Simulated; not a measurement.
WN2, DFT, LDA, PAW with the program's default frozen-core files, scalar-relativistic, run on 1 thread of Arm Neoverse V2 on a shared host.

The cell comes from COD entry 1542030, which wasn't checked; take it as a given geometry. The listed cell was then made from it by scaling, straining or moving an atom.

Command: `dft run input.yaml --threads 1 --pin off --max-ram 4096MiB --backend cpu --events-out ev --progress --plain --runs-dir out`

```yaml
crystal:
  lattice:
    - [1.4733397741, 0.8506331152, 5.573886828]
    - [-1.4733397741, 0.8506331152, 5.573886828]
    - [0.0, -1.7012662304, 5.573886828]
  atoms:
    - { symbol: W, position: [0.0, 0.0, 0.0] }
    - { symbol: "N", position: [0.177, 0.177, 0.177] }
    - { symbol: "N", position: [0.823, 0.823, 0.823] }
kpoints:
  mp_grid: { grid: [16, 16, 16] }
scf:
  occupations: { method: fermi_dirac, width: 0.08 }
hamiltonian:
  xc: lda
  pseudopotentials: { kind: paw }
output:
  forces: true
  stress: true
  eigenvalues: true
  efg: { contact_densities: true }
  write_density: true
  write_potential: true
  elf: true
  volumetric_format: npy
```

(1) How large is the problem that the program sets up?

(2) About how long does it take, and how much memory does it use?

Answers

(1) 417 irreducible k-points, 793 plane waves at Γ, 16 bands.

(2) 18 s of wall time for 6 SCF iterations, with a peak of 0.53 GiB. Times on shared machines scatter by tens of per cent.
